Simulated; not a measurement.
## Settings and field gradients in Cs3H5Pt

Cell: a Materials Project structure (computed, not necessarily an observed phase), taken as it stands.

```cif
data_Cs3H5Pt
_symmetry_space_group_name_H-M 'P4/mbm'
_symmetry_Int_Tables_number 127
_cell_length_a 8.1638
_cell_length_b 8.1638
_cell_length_c 6.2468
_cell_angle_alpha 90.000
_cell_angle_beta 90.000
_cell_angle_gamma 90.000
loop_
_atom_site_label
_atom_site_type_symbol
_atom_site_symmetry_multiplicity
_atom_site_Wyckoff_symbol
_atom_site_fract_x
_atom_site_fract_y
_atom_site_fract_z
Cs1 Cs 2 a 0.5000 0.5000 0.0000
Cs3 Cs 4 h 0.1845 0.6845 0.5000
H7 H 2 b 0.5000 0.5000 0.5000
H9 H 8 k 0.6021 0.1021 0.8150
Pt Pt 2 d 0.5000 0.0000 0.0000
```

One atom of each set is listed.

Reference run. All values are calculated (DFT, PBE, plane waves and PAW, scalar-relativistic, 420 eV cutoff, Γ-centred 4×4×6 k-points, Fermi–Dirac smearing 0.05 eV), not measured.

It gives V_zz (10²¹ V/m²) Pt 63.7 (η 0.06), Cs3 -3.88 (η 0.55), H9 1.28 (η 0.04), among others. Each of these runs changes the input as listed (caps on SCF iterations aside):

A. scf.occupations.width: 0.05 → not typed; scf.occupations.method: fermi_dirac → tetrahedron_uncorrected; scf.occupations.method: tetrahedron_uncorrected → cold; scf.occupations.width: not typed → 0.005
B. accuracy: not typed → high; hamiltonian.hubbard: not typed → {sites: [{species: Pt, l: d, u_eff: 5.0}], double_counting: fll}

Q: Which of these changes matter for the gradients?

A: 

```json
{"run": "A", "Pt V_zz (η)": "63.7 (0.06)", "Cs3 V_zz (η)": "-3.88 (0.55)", "H9 V_zz (η)": "1.28 (0.04)", "largest change of a gradient tensor, all atoms": "0.00", "note": "converged"}
{"run": "B", "Pt V_zz (η)": "59.9 (0.07)", "Cs3 V_zz (η)": "-3.58 (0.59)", "H9 V_zz (η)": "1.24 (0.04)", "largest change of a gradient tensor, all atoms": "3.79", "note": "converged"}
```

Run B moves them most, on Pt (V_zz from 63.7 to 59.9); against its own size the tensor moves most on Cs1 among sites above 0.3 (by 0.20, V_zz from -2.45 to -2.25).

Run B changes accuracy, hamiltonian.hubbard together, so the table can't tell their shares apart.

On the reference run: Spin–orbit coupling is left out, which by the program's warning shifts gradients at and beside heavy atoms such as Pt by some per cent, and by up to a factor of two.

Timing: 3 timed runs behind this (inputs of 18 atoms) took 66 to 99 s of wall time each, on one thread of Arm Neoverse V2. Launch command: `dft run input.yaml --threads 1 --pin off --max-ram 2560MiB --backend cpu --events-out ev --progress --plain --runs-dir out`. The hosts were shared, so the times are rough. The program was a development build.
